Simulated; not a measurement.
Ti₂Sn: enthalpy against pressure

Ti₂Sn, P6_3/mmc, a = 4.730 Å, c = 5.618 Å. The structure is a COD entry; whether it is the stable form wasn't checked. The program: r2SCAN, PAW, 500 eV, Γ-centred 12×12×6 mesh on 6 atoms, Gaussian smearing 0.10 eV; no spin polarisation. Cell and atoms are relaxed at each pressure, and no other structure is tried, so the rows at high pressure may lie past a change of phase. y is the enthalpy over the state at zero pressure; there V0 = 18.144 Å³/atom. The pressures are the targets, met within 0.02 GPa.

| P (GPa) | y (eV/atom) |
| --- | --- |
| -1.0 | -0.1137 |
| 0.0 | 0.0000 |
| 1.0 | 0.1128 |
| 4.0 | 0.4459 |
| 12.0 | ? |
| 25.0 | 2.6131 |
| 50.0 | 4.9321 |
| 90.0 | 8.2788 |

Task: Fit y = c1 P + c2 P² + c3 P³ to the other rows, say what c1 and c2 mean, and predict the missing value.

Result: Least squares on the rows shown. y = 0.11193 P − 0.00032153 P² + 1.1104×10⁻⁶ P³. Since dH/dP = V, c1 is V0: 0.11193 eV/GPa × 160.2 = 17.931 Å³ against 18.144; c2 = −V0/(2B0) gives B0 = 174 GPa, where a Birch–Murnaghan fit to the volumes of the same runs (not shown) gives 123 GPa: a cubic over this range folds the higher terms into c2. At P = 12.0 the fit asked for gives 1.2988 eV/atom. The run gave 1.3014 eV/atom, so the fit is 0.0026 eV/atom too low, within twice the rms miss on the fitted rows (0.0017 eV/atom).

The mesh isn't the same in all rows (12×12×6, 12×12×8).

Timing: 8 of the runs behind this (inputs of 6 atoms) took 3.1 to 5.5 min of wall time each (median 3.7 min), on one thread of Arm Neoverse V1 or Arm Neoverse V2. Among them: r2SCAN cell relaxation, 4.6 min. Launch command: `dft run input.yaml --threads 1 --pin off --max-ram 2560MiB --backend cpu --events-out ev --progress --plain --runs-dir out`. The hosts were shared, and the program was a development build.
